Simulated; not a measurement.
# What moves the field gradients of La2Zr2O7?

Cell of run 1: a refined structure from the COD.

```yaml
crystal:
  lattice:
    - [0.00000, 5.39300, 5.39300]
    - [5.39300, 0.00000, 5.39300]
    - [5.39300, 5.39300, 0.00000]
  atoms:
    - { symbol: La, position: [0.12500, 0.12500, 0.12500] }
    - { symbol: La, position: [0.62500, 0.12500, 0.12500] }
    - { symbol: La, position: [0.12500, 0.12500, 0.62500] }
    - { symbol: La, position: [0.12500, 0.62500, 0.12500] }
    - { symbol: Zr, position: [0.62500, 0.62500, 0.62500] }
    - { symbol: Zr, position: [0.12500, 0.62500, 0.62500] }
    - { symbol: Zr, position: [0.62500, 0.62500, 0.12500] }
    - { symbol: Zr, position: [0.62500, 0.12500, 0.62500] }
    - { symbol: O, position: [0.70500, 0.29500, 0.29500] }
    - { symbol: O, position: [0.54500, 0.95500, 0.54500] }
    - { symbol: O, position: [0.29500, 0.70500, 0.70500] }
    - { symbol: O, position: [0.95500, 0.54500, 0.95500] }
    - { symbol: O, position: [0.29500, 0.70500, 0.29500] }
    - { symbol: O, position: [0.54500, 0.54500, 0.95500] }
    - { symbol: O, position: [0.70500, 0.29500, 0.70500] }
    - { symbol: O, position: [0.95500, 0.95500, 0.54500] }
    - { symbol: O, position: [0.54500, 0.95500, 0.95500] }
    - { symbol: O, position: [0.29500, 0.29500, 0.70500] }
    - { symbol: O, position: [0.95500, 0.54500, 0.54500] }
    - { symbol: O, position: [0.70500, 0.70500, 0.29500] }
    - { symbol: O, position: [0.00000, 0.00000, 0.00000] }
    - { symbol: O, position: [0.25000, 0.25000, 0.25000] }
```

Sites (sets of like atoms) are named by element and the number of their first atom in this list.

Relaxed positions (PBE, cell held):

```
CELL_PARAMETERS angstrom
0.00000 5.39300 5.39300
5.39300 0.00000 5.39300
5.39300 5.39300 0.00000
ATOMIC_POSITIONS crystal
La 0.12500 0.12500 0.12500
La 0.62500 0.12500 0.12500
La 0.12500 0.12500 0.62500
La 0.12500 0.62500 0.12500
Zr 0.62500 0.62500 0.62500
Zr 0.12500 0.62500 0.62500
Zr 0.62500 0.62500 0.12500
Zr 0.62500 0.12500 0.62500
O 0.70743 0.29257 0.29257
O 0.54257 0.95743 0.54257
O 0.29257 0.70743 0.70743
O 0.95743 0.54257 0.95743
O 0.29257 0.70743 0.29257
O 0.54257 0.54257 0.95743
O 0.70743 0.29257 0.70743
O 0.95743 0.95743 0.54257
O 0.54257 0.95743 0.95743
O 0.29257 0.29257 0.70743
O 0.95743 0.54257 0.54257
O 0.70743 0.70743 0.29257
O 0.00000 0.00000 0.00000
O 0.25000 0.25000 0.25000
```

All runs are DFT with the program (plane waves and PAW, scalar-relativistic unless spin–orbit coupling is named, Γ-centred meshes, Fermi–Dirac smearing where given) in this cell.

Run 1: PBE, atoms as given; 420 eV, 4×4×4 k-points, smearing 0.02 eV.
Run 2: PBE, atoms relaxed; 420 eV, 4×4×4 k-points, smearing 0.02 eV.
Run 3: r2SCAN, at the relaxed atoms; 500 eV, 4×4×4 k-points, smearing 0.02 eV.
Run 4: PBE with spin–orbit coupling, at the relaxed atoms; 420 eV, 4×4×4 k-points, smearing 0.02 eV.

```tsv
run	La V_zz (η)	Zr V_zz (η)	O9 V_zz (η)
1	-16.17 (0.00)	10.68 (0.00)	-1.97 (0.85)
2	-15.73 (0.00)	11.75 (0.00)	1.91 (0.90)
3	-15.79 (0.00)	11.85 (0.00)	2.00 (0.87)
4	?	?	?
```

V_zz in 10²¹ V/m²; 3 of the 4 sets of like atoms are followed.

Problem. Estimate the row of run 4.

Solution. La: -15.82 (0.00); Zr: 11.75 (0.00); O9: 1.91 (0.90). It lies nearest to run 2, from whose tensors on these sites it differs by 0.08 at most (largest principal value of the difference, on La). Taken one at a time, the positions of the atoms (as given or relaxed) move the tensors on these sites by up to 1.07 (largest principal value of the change, on Zr), the functional (r2SCAN with its higher cutoff) by 0.11 (Zr), spin–orbit coupling by 0.08 (La). On some sites the largest principal value moves to another axis from run to run, and the sign of V_zz can flip with it. On O9 η is near 1, so the change of sign is little more than a relabelling of axes.

In run 1 the atoms aren't at the calculated equilibrium (largest force 0.35 eV/Å).

Run times: 4 timed runs behind this (inputs of 22 atoms) took 54 s to 7.6 min of wall time each, on one thread of Arm Neoverse V1. Launch command: `dft run input.yaml --threads 1 --pin off --max-ram 3072MiB --backend cpu --events-out ev --progress --plain --runs-dir out`. The hosts were shared, so the times are rough. The program was a development build.
